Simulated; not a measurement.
TiSe₂: competing structures

The calculation used DFT PBE, scalar-relativistic, plane waves, PAW. All cells share a 420 eV cutoff and Γ-centred k meshes spaced at most 0.3 Å⁻¹ (0.19 for metals, 2π included).

All energies are static (0 K, no zero-point motion). Larger cells and other orderings weren't all tried, so the list isn't exhaustive. The k mesh leaves about 4 meV/atom of noise in metals. No dispersion correction is applied, so the spacing between layers, chains or molecules is poorly fixed, and with it the volume and density (TiSe2 P-3m1, TiSe2 R-3m, TiSe2 P6_3/mmc, TiSe2 I4/mmm). Magnetic atoms first started from parallel or listed moments, and other orders weren't tried. A dash marks a run without spin. The functional can misorder magnetic and non-magnetic phases.

| # | started from | space group | atoms | V (Å³/atom) | ΔE (meV/atom) | gap on mesh (eV) | net m per atom / largest site m (μB) |
| --- | --- | --- | --- | --- | --- | --- | --- |
| 1 | database cell | P-3m1 (No. 164) | 3 | 24.2 | 0 | 0.00 | - |
| 2 | cadmium chloride type | R-3m (No. 166) | 3 | 25.5 | 2 | 0.00 | - |
| 3 | 2H molybdenite type | P6_3/mmc (No. 194) | 6 | 25.0 | 119 | 0.27 | - |
| 4 | MoSi2 (C11b) type, changed | I4/mmm (No. 139) | 3 | 22.7 | 354 | 0.00 | - |
| 5 | fluorite type | Fm-3m (No. 225) | 3 | 21.3 | 421 | 0.00 | 0.12 / 0.34 |

The first two are tied within the noise. The first: Space group P-3m1 (No. 164), trigonal, a = 3.541 Å, c = 6.696 Å. Around Ti lie 6 Se at 2.56 Å; Se is coordinated by 3 Ti at 2.56 Å. Its energy against the elements is -1.12 eV/atom. Formation energies are uncorrected and refer to the lowest elemental structures computed at the same level.

```xyz
3
Lattice="3.5412 0.0000 0.0000 -1.7706 3.0668 0.0000 0.0000 0.0000 6.6956" Properties=species:S:1:pos:R:3 pbc="T T T"
Ti    0.0000    0.0000    0.0000
Se    0.0000    2.0445    1.5478
Se    1.7706    1.0223    5.1479
```

The second: Space group R-3m (No. 166), trigonal, a = 3.541 Å, c = 21.160 Å. Ti is coordinated by 6 Se at 2.56 Å; Se has 3 Ti at 2.56 Å.

Cost: 10 of the runs behind this (inputs of 2 to 6 atoms) needed 5.6 s to 3 min of wall time each (median 71 s), on 1 to 4 threads of various AMD EPYC, Arm Neoverse and Intel Xeon processors (where recorded). Launch command of the longest: `dft run input.yaml --threads 1 --pin off --max-ram 2560MiB --backend cpu --events-out ev --progress --plain --runs-dir out`. Some hosts were shared, and the program was a development build.
